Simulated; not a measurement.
# HgS (F-43m): a single-point run

Aim: a sound single-point run of HgS (F-43m). The structure is shown as the input types it.

Program: an electronic-structure code. Level of theory: DFT PBE, spin-orbit coupling, plane waves, PAW. These are calculated values, not measurements.

2 further runs of the same task are left out: 1 that didn't finish, 1 set aside as unsound or not needed. Runs told in other sessions of the task aren't counted.

### Step 1. Starting point

The structure is cubic, space group F-43m (No. 216). Conventional cell: a = 5.968 Å, b = 5.968 Å, c = 5.968 Å, α = 90.00°, β = 90.00°, γ = 90.00°. Around Hg (site symmetry -43m) lie 4 S at 2.58 Å. S (site symmetry -43m) is surrounded by 4 Hg at 2.58 Å.

As a file:

```cif
data_structure
_symmetry_space_group_name_H-M 'P 1'
_symmetry_Int_Tables_number 1
_cell_length_a 4.2199
_cell_length_b 4.2199
_cell_length_c 4.2199
_cell_angle_alpha 60.000
_cell_angle_beta 60.000
_cell_angle_gamma 60.000
_cell_volume 53.14
loop_
_atom_site_label
_atom_site_type_symbol
_atom_site_fract_x
_atom_site_fract_y
_atom_site_fract_z
_atom_site_occupancy
Hg1 Hg 0.00000 0.00000 0.00000 1
S1 S 0.75000 0.75000 0.75000 1
```

### Step 2. Input and run

input.yaml

```yaml
crystal:
  lattice:
    - [0.0, 2.9839316083, 2.9839316083]
    - [2.9839316083, 0.0, 2.9839316083]
    - [2.9839316083, 2.9839316083, 0.0]
  atoms:
    - { symbol: Hg, position: [0.0, 0.0, 0.0] }
    - { symbol: S, position: [0.75, 0.75, 0.75] }
basis:
  ecutwfc: 420
  ecutrho_ratio: 4
kpoints:
  mp_grid: { grid: [10, 10, 10] }
hamiltonian:
  xc: pbe
scf:
  occupations: { method: gaussian, width: 0.05 }
  mixing: { algorithm: broyden, beta: 0.95, ndim: 1, preconditioner: none }
  max_iter: 100
output:
  forces: true
  stress: true
magnetization:
  noncollinear: true
  spin_orbit: true
```

Started as:

```console
> dft run input.yaml --threads 4 --pin off --max-ram 7168MiB --backend cpu --events-out ev --progress --plain --runs-dir out
```

What happens when this is run?

The run converged and reported no error. That alone doesn't make the input a sound one.

In the input, scf.mixing.algorithm is broyden; scf.mixing.beta is 0.95; scf.mixing.ndim is 1; scf.mixing.preconditioner is none. What could go wrong: mixing too aggressive. Here it converged all the same; such a setting changes the road, not the converged state. Several mixing settings were changed at once, so this run can't tell how much each is to blame.

The test: delete scf.mixing.algorithm, scf.mixing.beta, scf.mixing.ndim and scf.mixing.preconditioner (the default then holds).

Timing: of two timed runs behind this (inputs of 2 atoms), the shorter needed 4.8 s of wall time and the longer 7.3 s, on 4 threads of Arm Neoverse V2. For example: PBE single point with spin-orbit coupling, 4.8 s. The hosts were shared with other jobs. The program was a development build.
